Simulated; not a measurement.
Level of theory: DFT PBE, scalar-relativistic, plane waves, PAW. Settings: cutoff 420 eV, Γ-centred meshes spaced at most about 0.3 Å⁻¹, and about 0.25 Å⁻¹ or finer for metals (2π included), Gaussian smearing. No spin polarisation.

All energies are static (0 K, no zero-point motion).

Question: Which of these relaxed structures of Sc2Al is the lowest in energy?
A.

Space group P-3m1 (No. 164). a = 3.234 Å, b = 3.234 Å, c = 14.642 Å, α = 90.00°, β = 90.00°, γ = 120.00°
| atom | site | symmetry | x | y | z |
| --- | --- | --- | --- | --- | --- |
| Sc | 2d | 3m. | 0.3333 | 0.6667 | 0.7705 |
| Sc | 2d | 3m. | 0.3333 | 0.6667 | 0.4108 |
| Al | 2d | 3m. | 0.3333 | 0.6667 | 0.0712 |

B.

Space group I4/mmm (No. 139). a = 3.169 Å, b = 3.169 Å, c = 12.729 Å, α = 90.00°, β = 90.00°, γ = 90.00°
```
atom  site  symmetry       x       y       z
  Sc    4e       4mm  0.5000  0.5000  0.1544
  Al    2a     4/mmm  0.0000  0.0000  0.0000
```

Answer: B. The other, A, lies 225 meV/atom higher. Counting all near atoms (those within 1.25 times the shortest distance at each site): B has Sc 12, Al 12; A has Sc 12, Al 12. Both come from invented guesses. Shaken at random and relaxed again, A came back. Shaken at random and relaxed again, B came back. The lowest form computed isn't among them: it has the Ni2In type, space group P6_3/mmc (No. 194), 21.3 Å³/atom, is reached from a Materials Project cell and lies 43 meV/atom below the best shown.

Cells without such a test can be saddle points. Some candidate types were left out of the draw beforehand, so a known form may be missing.
